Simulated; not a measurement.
Runs of the program on Si. The structure is hexagonal, space group P6/mmm (No. 191). The conventional cell has a = 2.621 Å, b = 2.621 Å, c = 2.466 Å, α = 90.00°, β = 90.00°, γ = 120.00°. Around Si (site symmetry 6/mmm) lie 8 Si at 2.47 to 2.62 Å. This isn't the form of Si at room conditions, which is diamond.

```csv
level,gap on the mesh (eV),pressure (GPa),relaxed volume (Å³/atom)
PBEsol+D3(BJ),none,0.0,14.22
revPBE+D3(BJ),none,0.0,(c)
BLYP+D3(BJ),none,0.0,(a)
revPBE+D4,none,0.0,14.17
PBEsol+D4,none,0.0,14.40
RPBE+D4,none,0.0,(b)
BLYP+D4,none,0.0,14.87
RPBE+D3(BJ),none,0.0,12.57
```

Alike in all rows: task relaxation of cell and atoms; potentials or basis built-in PAW; no spin polarisation; cell relaxed; k mesh 12 × 12 × 11; cutoff (eV) 420; smearing fermi-dirac 0.05 eV.

Question: Fill in the values left out.

Answer: (a) 14.65; (b) 14.08; (c) 14.06.

Caveats: the plane-wave basis is chosen anew once the cell has moved, so the energies of steps on either side of that aren't comparable; pairwise dispersion overbinds metals, which lowers pressure and volume; the PAW data sets come from PBE, with cores solved anew for the run's functional, which leaves a small shift of forces and pressure.

A gap of «none» marks a metal or a gap under the smearing width.

Runs at the PBE level aren't shown here.

Timing: 8 timed runs behind this needed 2.4 to 3 s of wall time each (median 2.8 s), on 2 threads of Arm Neoverse V1 or Arm Neoverse V2. Of these: PBEsol+D3(BJ) cell relaxation, 2.4 s; RPBE+D3(BJ) cell relaxation, 2.5 s; RPBE+D4 cell relaxation, 2.9 s; BLYP+D4 cell relaxation, 3 s. This isn't a like-for-like benchmark. The hosts were shared, and the program was a development build.
